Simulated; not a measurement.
# Eu4Bi2O (I4/mmm): the equilibrium volume

At what volume is Eu4Bi2O (I4/mmm) free of pressure?

Computed with an electronic-structure code (DFT PBE+U (U_eff = 6 eV on Eu 4f), scalar-relativistic, plane waves, PAW, unless a step's input says otherwise).

2 further runs of the same task are left out: 1 that didn't finish, 1 set aside as unsound or not needed.

### Step 1. Starting point

It takes space group I4/mmm (No. 139, tetragonal). The conventional cell has a = 4.951 Å, b = 4.951 Å, c = 17.200 Å, α = 90.00°, β = 90.00°, γ = 90.00°. Bi (site symmetry 4mm) has 9 Eu at 3.37 to 3.53 Å in its first shell of neighbours. Eu (site symmetry mmm) has 2 O at 2.48 Å in its first shell of neighbours. Around Eu (site symmetry 4mm) lie 1 O at 2.82 Å. O (site symmetry 4/mmm) is surrounded by 6 Eu at 2.48 to 2.82 Å.

As a file:

```xyz
7
Lattice="-2.4753 2.4753 8.6002 2.4753 -2.4753 8.6002 2.4753 2.4753 -8.6002" Properties=species:S:1:pos:R:3 pbc="T T T"
Bi    0.0000    0.0000   11.0037
Bi    0.0000    0.0000    6.1966
Eu    2.4753    0.0000    0.0000
Eu    0.0000    2.4753    0.0000
Eu    0.0000    0.0000   14.3769
Eu    0.0000    0.0000    2.8234
O     0.0000    0.0000    0.0000
```

Starting moments: Eu 7.00 μB.

### Step 2. The first run (PBE+U, 6×6×6 mesh)

input.yaml reads:

```yaml
crystal:
  lattice:
    - [-2.47529909, 2.47529909, 8.60016169]
    - [2.47529909, -2.47529909, 8.60016169]
    - [2.47529909, 2.47529909, -8.60016169]
  atoms:
    - { symbol: Bi, position: [0.63973925, 0.63973925, 0.0] }
    - { symbol: Bi, position: [0.36026075, 0.36026075, 0.0] }
    - { symbol: Eu, position: [0.0, 0.5, 0.5], spin: 7.0 }
    - { symbol: Eu, position: [0.5, 0.0, 0.5], spin: 7.0 }
    - { symbol: Eu, position: [0.83585341, 0.83585341, 0.0], spin: 7.0 }
    - { symbol: Eu, position: [0.16414659, 0.16414659, 0.0], spin: 7.0 }
    - { symbol: O, position: [0.0, 0.0, 0.0] }
basis:
  ecutwfc: 420
kpoints:
  mp_grid: { grid: [6, 6, 6] }
hamiltonian:
  xc: pbe
  hubbard: { sites: [{ species: Eu, l: f, u_eff: 6.0 }] }
scf:
  occupations: { method: gaussian, width: 0.1 }
  lower_state_search: "off"
output:
  forces: true
  stress: true
  eigenvalues: true
  populations: true
  hubbard: { sites: [{ species: Eu, l: f }] }
magnetization:
  spin_polarized: true
```

Command:

```sh
$ dft run input.yaml --threads 8 --pin off --max-ram 14336MiB --backend cpu --events-out ev --progress --plain --runs-dir out
```

Output:

```text
Warning: RAYON_NUM_THREADS=8 ignored (pool sized by the plan → 8); use --threads N
basis.fft_grid_basis auto: the FFT boxes are laid along the combinations [[1, 0, 1], [0, 1, 1], [0, 0, 1]] of the cell's own vectors, 4.951, 4.951 and 9.285 Å long. The dense box has 36×36×64 points. Along the cell's own vectors, as sized, it would have 64×64×64, 3.16 times as many. Of the 16 symmetry operations that the crystal satisfies within crystal.symmetry.tolerance (time reversal apart; of a slab, those that keep its plane) the dense box along the cell's own vectors carries 16, and the one as laid loses 12 of those. basis.fft_grid_basis: typed keeps the cell's own vectors: state it where this run's energies or levels are differenced outside the engine with another run's, or held beside a run that keeps those vectors.
Bi: projections on atomic orbitals take those of the free atom [Xe 4f14] 5d10 6s2 6p3, of charge +0.00 (hamiltonian.pseudopotentials.projection_atoms); the dataset's partial waves leave at most 4.7e-5 of an orbital's norm unspanned inside its sphere
Eu: projections on atomic orbitals take those of the free atom [Kr 4d10] 4f7 5s2 5p6 5d0 6s2, of charge +0.00 (hamiltonian.pseudopotentials.projection_atoms); the dataset's partial waves leave at most 1.0e-3 of an orbital's norm unspanned inside its sphere
O: projections on atomic orbitals take those of the free atom [He] 2s2 2p4, of charge +0.00 (hamiltonian.pseudopotentials.projection_atoms); the dataset's partial waves leave at most 1.9e-8 of an orbital's norm unspanned inside its sphere
Engine: dft, x86_64-unknown-linux-gnu
Pseudopotentials: kind: paw
Pseudopotential: Bi, paw, valence charge 15, recommended cutoff 420 eV (normal), Bi.paw
Pseudopotential: Eu, paw, valence charge 17, recommended cutoff 420 eV (normal), Eu.paw
Pseudopotential: O, paw, valence charge 6, recommended cutoff 420 eV (normal), O.paw
Functional definition: PBE
  parameter kappa = 0.804
  parameter beta = 0.06672455060314922
  exchange = pbe_x(kappa = kappa, mu = beta*pi^2/3)
  correlation = pbe_c(beta = beta)
Crystal: 7 atoms, lattice volume = 210.776 Å³
Basis set: ecut = 420 eV, 4145 PW (Γ), FFT grids on a1+a3, a2+a3, a3, exchange–correlation on 72×72×128 points (8 copies of the dense FFT grid, shifted against one another)
Bands: 80, of which v1, the nominal top of the filled ones, is band 52 counted from 1 (51 counted from 0)
Symmetry: 16 space group operations
Space group: I4/mmm (ITA 139), of the structure as read, at distance tolerance 6.0e-5 Å
Magnetic group: BNS 139.531 (UNI 1191), of the structure as read, at distance tolerance 6.0e-5 Å
k-points: 30 of 216
Non-local potential: Bi, projectors of the file, l = 0: 2, l = 1: 2, l = 2: 2, l = 3: 2
Non-local potential: Eu, projectors of the file, l = 0: 3, l = 1: 2, l = 2: 2, l = 3: 3
Non-local potential: O, projectors of the file, l = 0: 2, l = 1: 2, l = 2: 1
PAW form: soft (Blöchl's): semilocal exchange-correlation on the pseudo side does not see the compensation charge
PAW one-centre angular grid: Bi, 590 points (default); XC on 64 Gauss nodes
PAW one-centre angular grid: Eu, 590 points (default); XC on 64 Gauss nodes
PAW one-centre angular grid: O, 110 points (default); XC on 64 Gauss nodes
Initial density: superposition of atomic densities (chi_scale 0.1, normalization cell, long waves kept (reshape's long-wave potential 0.79 eV rms))
Starting moments: Σ|m| = 28 μB on 4 of 7 sites
Initial wavefunctions: pseudopotential atomic-orbital guess
Functional: x = pbe(κ = 0.804, μ = 0.2195149727645171), c = pbe(β = 0.06672455060314922)
SCF iter   1: F=—  HF=-60425.736389 eV  |F-HF|=—  |Δ(HF+E_count)|=         —  Δρ=2.75e-1 (↑2.75e-1 ↓2.16e-1)  dr2=1.31e1  dr2_m=1.15e2  M=28.000 μB ∫|m|=29.225 μB  β_m=1.00  ethr=3.10e-3  ⟨swp⟩=6.3  Hψ=20343  notcnv=0
preconditioner: auto → Kerker (q_TF=auto, 2.425 Å⁻¹)  [metal: Δε(μ)=0.065 eV  Ē_g=16.133 eV  σ=0.100 eV  W_gap=0.33  n_scr=50 (ndim 8)  ℏωp=25.1 eV  f_vac=0.000  D(μ)=0.18/eV (n_scr^D=0)]
spin=Collinear: Kerker preconditioning applied to the charge; magnetization (m = ρ↑ − ρ↓) channel mixes plain (no charge-response kernel on spin).
SCF iter   2: F=—  HF=-60400.183526 eV  |F-HF|=—  |Δ(HF+E_count)|=    2.56e1  Δρ=4.68e-2 (↑4.68e-2 ↓2.29e-2)  dr2=5.38e0  dr2_m=1.94e0  M=28.000 μB ∫|m|=28.831 μB  β_m=1.00  ethr=3.10e-3  ⟨swp⟩=4.0  Hψ=12746  notcnv=0  defer=507
preconditioner: auto → Resta (q_TF=auto, 2.425 Å⁻¹)  ε∞=3.4  [insulator: Δε(μ)=0.152 eV  Ē_g=16.166 eV  σ=0.100 eV  W_gap=0.71  n_scr=50 (ndim 8)  ℏωp=25.1 eV  f_vac=0.000  D(μ)=0.06/eV (n_scr^D=0)  ε∞_Penn≈3.4]
spin=Collinear: Resta preconditioning applied to the charge; magnetization (m = ρ↑ − ρ↓) channel mixes plain (no charge-response kernel on spin).
SCF iter   3: F=—  HF=-60409.205934 eV  |F-HF|=—  |Δ(HF+E_count)|=    9.02e0  Δρ=1.10e-2 (↑1.10e-2 ↓6.95e-3)  dr2=1.26e0  dr2_m=3.36e-2  M=28.000 μB ∫|m|=28.708 μB  β_m=1.00  ethr=3.10e-3  ⟨swp⟩=4.6  Hψ=12192  notcnv=0  defer=492
SCF iter   4: F=—  HF=-60420.312243 eV  |F-HF|=—  |Δ(HF+E_count)|=    1.11e1  Δρ=5.10e-3 (↑4.96e-3 ↓5.10e-3)  dr2=1.32e-1  dr2_m=3.08e-2  M=28.000 μB ∫|m|=28.704 μB  β_m=0.30  ethr=1.21e-3  ⟨swp⟩=6.4  Hψ=15081  notcnv=0  defer=507
SCF iter   5: F=—  HF=-60427.581682 eV  |F-HF|=—  |Δ(HF+E_count)|=    7.27e0  Δρ=6.34e-3 (↑2.54e-3 ↓6.34e-3)  dr2=5.88e-2  dr2_m=3.38e-2  M=28.000 μB ∫|m|=28.675 μB  β_m=0.30  ethr=1.27e-4  ⟨swp⟩=4.6  Hψ=10382  notcnv=0  defer=495
Mixer restart at iter 5: flushing history
spin-set hold released at iteration 5 (site moments contracting): the magnetisation degrees of freedom join the quasi-Newton model from the next iteration; the mixer history was flushed
SCF iter   6: F=—  HF=-60430.294215 eV  |F-HF|=—  |Δ(HF+E_count)|=    2.71e0  Δρ=6.28e-3 (↑3.51e-3 ↓6.28e-3)  dr2=2.46e-2  dr2_m=4.46e-2  M=28.000 μB ∫|m|=28.659 μB  β_m=0.62  ethr=5.65e-5  ⟨swp⟩=5.1  Hψ=10644  notcnv=0  defer=505
SCF iter   7: F=—  HF=-60433.329809 eV  |F-HF|=—  |Δ(HF+E_count)|=    3.04e0  Δρ=2.60e-3 (↑2.60e-3 ↓2.08e-3)  dr2=4.55e-3  dr2_m=9.88e-3  M=28.000 μB ∫|m|=28.647 μB  β_m=0.70  ethr=2.37e-5  ⟨swp⟩=5.9  Hψ=12938  notcnv=0  defer=518
SCF iter   8: F=—  HF=-60433.342027 eV  |F-HF|=—  |Δ(HF+E_count)|=   1.22e-2  Δρ=1.43e-3 (↑1.43e-3 ↓7.75e-4)  dr2=4.21e-3  dr2_m=1.67e-3  M=28.000 μB ∫|m|=28.650 μB  β_m=0.69  ethr=4.37e-6  ⟨swp⟩=4.7  Hψ=10029  notcnv=0  defer=554
SCF iter   9: F=—  HF=-60433.341666 eV  |F-HF|=—  |Δ(HF+E_count)|=   3.61e-4  Δρ=4.13e-4 (↑4.13e-4 ↓2.14e-4)  dr2=3.99e-4  dr2_m=1.11e-4  M=28.000 μB ∫|m|=28.655 μB  β_m=0.64  ethr=4.05e-6  ⟨swp⟩=4.2  Hψ=9868  notcnv=0  defer=526
SCF iter  10: F=—  HF=-60433.341593 eV  |F-HF|=—  |Δ(HF+E_count)|=   7.36e-5  Δρ=7.34e-5 (↑7.34e-5 ↓6.64e-5)  dr2=3.06e-5  dr2_m=1.75e-6  M=28.000 μB ∫|m|=28.657 μB  β_m=0.56  ethr=3.84e-7  ⟨swp⟩=2.3  Hψ=7809  notcnv=0  defer=513
SCF iter  11: F=—  HF=-60433.341707 eV  |F-HF|=—  |Δ(HF+E_count)|=   1.14e-4  Δρ=3.07e-5 (↑2.32e-5 ↓3.07e-5)  dr2=5.82e-6  dr2_m=4.02e-7  M=28.000 μB ∫|m|=28.657 μB  β_m=0.78  ethr=2.95e-8  ⟨swp⟩=2.0  Hψ=7046  notcnv=0  defer=512
SCF iter  12: F=—  HF=-60433.341712 eV  |F-HF|=—  |Δ(HF+E_count)|=   5.60e-6  Δρ=1.16e-5 (↑1.16e-5 ↓9.70e-6)  dr2=1.70e-6  dr2_m=3.82e-8  M=28.000 μB ∫|m|=28.658 μB  β_m=0.71  ethr=5.60e-9  ⟨swp⟩=2.5  Hψ=6911  notcnv=0  defer=513
SCF iter  13: F=—  HF=-60433.341712 eV  |F-HF|=—  |Δ(HF+E_count)|=   2.09e-7  Δρ=4.41e-6 (↑4.41e-6 ↓3.65e-6)  dr2=1.17e-7  dr2_m=8.35e-9  M=28.000 μB ∫|m|=28.658 μB  β_m=0.74  ethr=1.64e-9  ⟨swp⟩=2.0  Hψ=6238  notcnv=0  defer=512
iter 14 met the thresholds in force, and the SCF goes on: an eigenvalue changes by 0.71 meV, over its tolerance of 0.50 meV (output.eigenvalues, Limitations)
SCF iter  14: F=-60433.341712 eV  HF=-60433.341712 eV  |F-HF|=3.58e-8  |Δ(HF+E_count)|=   5.36e-8  Δρ=3.17e-6 (↑2.86e-6 ↓3.17e-6)  dr2=7.48e-8  dr2_m=1.27e-9  M=28.000 μB ∫|m|=28.658 μB  β_m=0.71  ethr=9.62e-11  ⟨swp⟩=19.6  Hψ=30221  notcnv=0
SCF iter  15: F=-60433.341712 eV  HF=-60433.341712 eV  |F-HF|=1.66e-9  |Δ(HF+E_count)|=   3.19e-9  Δρ=9.08e-7 (↑7.72e-7 ↓9.08e-7)  dr2=9.59e-9  dr2_m=4.37e-10  M=28.000 μB ∫|m|=28.658 μB  ethr=7.19e-11  ⟨swp⟩=3.2  Hψ=15035  notcnv=0
SCF 1 converged in 15 iterations: F = -60433.341712 eV  dr2 = 9.59e-9
SCF converged after 15 iterations
an eigenvalue changed by more than its tolerance at an iteration that met the thresholds in force, so the SCF went on 1 time: the last check found none over its tolerance
Magnetization: 28.0000 μB (66.0000 up, 38.0000 down)
Absolute magnetization: 28.6626 μB (∫|ρ↑−ρ↓|, with the PAW one-centre terms)
Spin contamination: 0.0615 ħ² per cell (⟨S²⟩ above its minimum at these occupations)
Per-site moments (μB) at R_I (Å): [(-0.09883037792432973, 1.3914561257012878), (-0.09883037792433022, 1.3914561257012878), (6.711182266958804, 1.021060874625), (6.711182266958801, 1.021060874625), (6.853007144590889, 1.1646419522612628), (6.85300714459089, 1.1646419522612632), (-0.09153169180462692, 1.021060874625)]
Free energy (F): -60433.341712 eV
Harris-Foulkes:  -60433.341712 eV  (|F-HF|=1.66e-9)
Internal energy: -60433.340654 eV  (E = F + TS)
E sigma→0 (E₀):  -60433.341183 eV
Entropy (-TS):   -0.001058 eV (-0.151 meV/atom)
Fermi energy:    10.882710 eV
--- Per-component energies (eV) ---
  E_band       = -242.330353
  E_kinetic    = 2187.498314
  E_local      = -12000.085165  (includes V_loc(G=0)·N_el)
  E_nonlocal   = 3084.456651
  E_hartree    = 4640.522797
  E_xc         = -1083.482920
  E_vxc        = -1192.676432  (∫ρ·V_xc dr)
  E_hubbard    = 0.491680  (on-site DFT+U / exact-exchange correction)
  E_vhub       = -82.803398  (the Hubbard potential's part of the band-sum identity)
  E_paw        = -47053.528316  (= ΣΔE_a)
  E_vpaw       = -1519.765582  (= ΣTr[D̂ρ^β])
  E_aug_tail   = 0.001518  (compensation charges beyond the density's cutoff)
  E_ewald      = -10209.215215
  E_smearing   = -0.001058  (= −TS)
  E_closure    = 0.000000  (closes the sum)
  Σ components = -60433.341712   (vs F -60433.341712, Δ=0.00e0)
--- Forces (eV/Å), atoms counted from 1 ---
  atom   1  Bi    -0.00000000     0.00000000     0.04675579
  atom   2  Bi     0.00000000    -0.00000000    -0.04675579
  atom   3  Eu     0.00000000     0.00000000    -0.00000000
  atom   4  Eu     0.00000000     0.00000000     0.00000000
  atom   5  Eu     0.00000000    -0.00000000    -0.13452012
  atom   6  Eu     0.00000000     0.00000000     0.13452012
  atom   7  O     -0.00000000     0.00000000     0.00000000
  max |Σ_I F_I| component: 4.34e-19 eV/Å
--- Stress (GPa, compression-positive) ---
        1.747177       0.000000       0.000000
        0.000000       1.747177      -0.000000
        0.000000       0.000000       1.480774
  P = ⅓ Tr σ = 1.6584 GPa (16.584 kbar)
--- Band table (eV; the first three rows and the last of 60) ---
  k-point 0 ↑: bands = ["-30.0424", "-30.0399", "-29.6163", "-29.5222", "-10.9135", "-10.9084", "-10.9079", "-10.9074", "-10.9074", "-10.9050", "-10.9015", "-10.8998", "-10.8998", "-10.8950", "-9.0131", "-9.0115", "-8.9577", "-8.9577", "-8.9121", "-8.9121", "-8.7715", "-8.7715", "-8.5311", "-8.4378", "-8.2253", "-8.2253", "-7.0652", "0.4910", "0.9073", "6.7289", "7.3683", "7.3683", "7.5898", "8.3267", "8.3267", "8.3281", "8.3281", "8.3695", "8.4100", "8.4239", "8.4340", "8.4454", "8.4538", "8.4538", "8.4785", "8.4794", "8.4794", "8.6427", "8.7453", "8.7453", "8.7629", "8.8764", "8.8764", "8.8812", "8.9531", "8.9641", "8.9641", "8.9996", "9.1733", "9.4342", "9.4342", "9.6670", "9.6670", "10.7906", "10.9036", "10.9036", "11.2151", "11.3523", "11.3548", "11.3870", "11.6813", "11.9115", "11.9115", "13.0285", "13.5070", "13.7827", "13.8341", "14.9315", "14.9315", "15.1637"]
  k-point 1 ↑: bands = ["-30.0419", "-30.0398", "-29.6047", "-29.5344", "-10.9165", "-10.9138", "-10.9132", "-10.9056", "-10.9051", "-10.9041", "-10.9030", "-10.9010", "-10.8976", "-10.8941", "-9.2732", "-9.0077", "-8.9283", "-8.9210", "-8.9076", "-8.8925", "-8.8158", "-8.6464", "-8.5352", "-8.5200", "-8.4468", "-8.2006", "-6.5549", "0.6482", "0.9408", "6.6550", "7.0290", "7.1065", "7.9140", "8.2402", "8.2704", "8.3367", "8.3634", "8.3774", "8.4192", "8.4275", "8.4286", "8.4331", "8.4528", "8.4669", "8.4728", "8.4779", "8.4909", "8.6719", "8.6847", "8.7545", "8.7592", "8.8402", "8.8622", "8.8878", "8.9078", "8.9172", "8.9328", "8.9735", "8.9978", "9.1717", "9.1778", "9.3528", "9.4673", "9.4882", "9.9813", "10.2155", "11.4456", "11.7074", "11.9557", "12.2906", "12.6615", "12.6891", "12.7106", "13.5368", "13.8249", "14.4037", "14.6914", "14.7322", "15.0770", "15.1080"]
  k-point 2 ↑: bands = ["-30.0410", "-30.0398", "-29.5808", "-29.5573", "-10.9155", "-10.9151", "-10.9148", "-10.9063", "-10.9059", "-10.9033", "-10.9012", "-10.9005", "-10.8926", "-10.8925", "-9.7335", "-8.9836", "-8.9629", "-8.9254", "-8.9071", "-8.8914", "-8.8693", "-8.7896", "-8.4894", "-8.4634", "-8.3336", "-8.1375", "-5.8689", "0.8926", "0.9203", "6.3830", "6.4427", "6.5247", "8.1241", "8.2806", "8.3132", "8.3391", "8.3527", "8.4176", "8.4371", "8.4397", "8.4506", "8.4530", "8.4622", "8.4647", "8.4700", "8.4871", "8.5219", "8.5874", "8.6866", "8.7168", "8.7680", "8.7722", "8.7821", "8.8320", "8.8460", "8.8880", "8.8927", "8.9276", "8.9474", "9.0039", "9.0250", "9.1787", "9.3296", "9.3347", "9.3564", "9.6282", "11.7472", "11.9817", "12.3797", "12.5945", "13.1364", "13.1383", "13.7454", "14.1218", "14.1632", "14.4004", "14.6820", "14.6850", "14.9161", "15.1879"]
  k-point 29 ↓: bands = ["-26.8920", "-26.8909", "-26.5007", "-26.3783", "-10.9285", "-10.9282", "-10.9261", "-10.9258", "-10.9240", "-10.9240", "-10.9189", "-10.9177", "-10.9177", "-10.9163", "-7.5184", "-6.7490", "-6.7010", "-6.7010", "-6.5393", "-6.5393", "-6.4652", "-6.4652", "-6.3071", "-6.2246", "-6.0996", "-5.8450", "-5.8450", "0.6240", "0.7502", "7.1081", "7.9713", "7.9713", "8.3119", "9.2328", "9.7192", "9.7192", "10.4134", "10.4134", "11.3056", "11.7143", "12.1002", "12.8737", "13.0817", "13.5940", "13.5940", "13.8945", "13.9560", "13.9560", "14.1425", "15.0602", "15.5480", "15.8870", "15.9496", "16.0456", "16.0456", "17.3690", "17.5715", "17.8703", "17.8703", "18.1014", "18.4639", "18.5453", "18.7964", "18.7964", "18.8694", "18.8694", "19.0458", "19.1754", "19.1754", "19.1761", "19.1884", "19.1884", "19.2784", "19.3013", "19.3045", "19.3148", "19.3471", "19.3471", "19.3495", "19.3495"]
Occupation matrices written to <dir>
--- Löwdin populations: 7 sites ---
  site symbol       q [e]    m [muB]
     0     Bi     15.3128    -0.1627
     1     Bi     15.3128    -0.1627
     2     Eu     16.7561     7.1066
     3     Eu     16.7561     7.1066
     4     Eu     16.5942     7.0986
     5     Eu     16.5942     7.0986
     6      O      6.5618    -0.1021
  spilling = 0.001077 (of n_electrons = 104.000000)
--- Occupation matrices: 4 shells (run DFT+U table (all-electron-ortho-atomic); ε = 7.62e-5) ---
  Eu2 f_4F: site group D2h (mmm)
  Eu2 f_4F up     Tr n = 6.9580  λ = 0.986 0.993 0.994 0.995 0.995 0.997 0.998  [x(x2-3y2) 0.67 B2u(1.00) | xyz 1.00 Au(1.00) | yz2 0.91 B3u(1.00) | 2× z(x2-y2) 0.39 B2u(0.50) | y(3x2-y2) 0.91 B3u(1.00) | z3 0.78 B1u(1.00)]
  Eu2 f_4F dn     Tr n = 0.0157  λ = 0.000 0.001 0.001 0.001 0.003 0.003 0.005  [xz2 0.63 B2u(1.00) | xyz 1.00 Au(1.00) | 2× z3 0.44 B1u(0.50) | 2× z(x2-y2) 0.44 B1u(0.50) | x(x2-3y2) 0.63 B2u(1.00)]
  Eu3 f_4F: site group D2h (mmm)
  Eu3 f_4F up     Tr n = 6.9580  λ = 0.986 0.993 0.994 0.995 0.995 0.997 0.998  [y(3x2-y2) 0.67 B2u(1.00) | xyz 1.00 Au(1.00) | xz2 0.91 B3u(1.00) | 2× z(x2-y2) 0.39 B2u(0.50) | x(x2-3y2) 0.91 B3u(1.00) | z3 0.78 B1u(1.00)]
  Eu3 f_4F dn     Tr n = 0.0157  λ = 0.000 0.001 0.001 0.001 0.003 0.003 0.005  [yz2 0.63 B2u(1.00) | xyz 1.00 Au(1.00) | 2× z3 0.44 B1u(0.50) | 2× z(x2-y2) 0.44 B1u(0.50) | y(3x2-y2) 0.63 B2u(1.00)]
  Eu4 f_4F: site group C4v (4mm)
  Eu4 f_4F up     Tr n = 6.9830  λ = 0.996 0.997 0.997 0.998 0.998 0.999 0.999  [z3 1.00 A1(1.00) | 2× x(x2-3y2) 0.30 E(1.00) | 2× z(x2-y2) 0.50 B1(0.50) | 2× xz2 0.30 E(1.00)]
  Eu4 f_4F dn     Tr n = 0.0077  λ = 0.000 0.001 0.001 0.001 0.001 0.001 0.002  [z(x2-y2) 1.00 B1(1.00) | 3× xyz 0.33 E(0.67) | 2× x(x2-3y2) 0.25 E(1.00) | z3 1.00 A1(1.00)]
  Eu5 f_4F: site group C4v (4mm)
  Eu5 f_4F up     Tr n = 6.9830  λ = 0.996 0.997 0.997 0.998 0.998 0.999 0.999  [z3 1.00 A1(1.00) | 2× x(x2-3y2) 0.30 E(1.00) | 2× z(x2-y2) 0.50 B1(0.50) | 2× xz2 0.30 E(1.00)]
  Eu5 f_4F dn     Tr n = 0.0077  λ = 0.000 0.001 0.001 0.001 0.001 0.001 0.002  [z(x2-y2) 1.00 B1(1.00) | 3× xyz 0.33 E(0.67) | 2× x(x2-3y2) 0.25 E(1.00) | z3 1.00 A1(1.00)]
  Tr n, λ and their labels are of the run-group-symmetrised matrices; stabiliser: 16 of 32 elements of G0×{1,Θ} (closed), max defect 3.0e-15 at τ = 1.6e-5
```

Run time: 25 s. Hardware: 8 threads of Intel Xeon Platinum 8488C (Sapphire Rapids), shared host; peak memory 1.8 GiB.

Result: volume 30.111 Å³/atom, pressure 1.66 GPa, a metal on this mesh, spin moments in the atoms' spheres Bi -0.10; Eu 6.71, 6.85; O -0.09 μB.

(Continued in part 2 of 2.)
